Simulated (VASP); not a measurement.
Mg3Sb2:

```xyz
5
Lattice="4.5820 0.0000 0.0000 -2.2910 3.9681 0.0000 0.0000 0.0000 7.2440" Properties=species:S:1:pos:R:3 pbc="T T T"
Sb    2.2910    1.3227    5.5417
Sb    0.0000    2.6454    1.7023
Mg    0.0000    0.0000    0.0000
Mg    2.2910    1.3227    2.6803
Mg    0.0000    2.6454    4.5637
```

| Property | Result |
| --- | --- |
| Program | VASP 6.6.1 |
| Task | relaxation of cell and atoms |
| Functional | optPBE-vdW |
| Potentials or basis | VASP PAW PBE potentials, release 64 (Sb, Mg) |
| Cutoff | 600 eV |
| k mesh | 7 × 7 × 4 |
| Occupations | fermi-dirac, width 0.05 eV |
| Spin | no spin polarisation |

At the start: pressure 1.2 GPa; volume 26.34 Å³/atom.

Where does the relaxation end?

Over 9 steps the energy falls by 7.6 meV/atom and the volume is 26.78 Å³/atom (+1.7 %); space group P-3m1 (No. 164, to 0.05 Å).

The path:
```csv
step,energy change (eV),largest force (eV/Å),pressure (GPa),volume (Å³)
1,0.0000,0.4726,1.18,131.71
2,-0.0290,0.2054,-0.25,135.45
3,-0.0293,0.1804,-0.38,135.84
4,-0.0344,0.1213,-0.19,135.00
5,-0.0369,0.0389,0.10,133.84
6,-0.0380,0.0128,0.00,134.00
7,-0.0381,0.0106,-0.04,134.08
8,-0.0381,0.0094,-0.04,134.07
9,-0.0381,0.0039,0.02,133.90
```

Final structure:
```yaml
crystal:
  lattice:
    - [4.60007, 0.00000, 0.00000]
    - [-2.30003, 3.98377, 0.00000]
    - [0.00000, 0.00000, 7.30678]
  atoms:
    - { symbol: Sb, position: [0.66667, 0.33333, 0.77336] }
    - { symbol: Sb, position: [0.33333, 0.66667, 0.22664] }
    - { symbol: Mg, position: [0.00000, 0.00000, 0.00000] }
    - { symbol: Mg, position: [0.66667, 0.33333, 0.36826] }
    - { symbol: Mg, position: [0.33333, 0.66667, 0.63174] }
```

Caveat: the PAW data sets were made with another functional, which shifts forces and pressure a little.

Run time: the optPBE-vdW cell relaxation behind this (5 atoms in its input) took 17 min of wall time on one MPI rank of Intel Xeon Platinum 8375C (Ice Lake). The command was `mpirun -np 1 vasp_std > vasp.out`. The host was shared, so the time is rough.
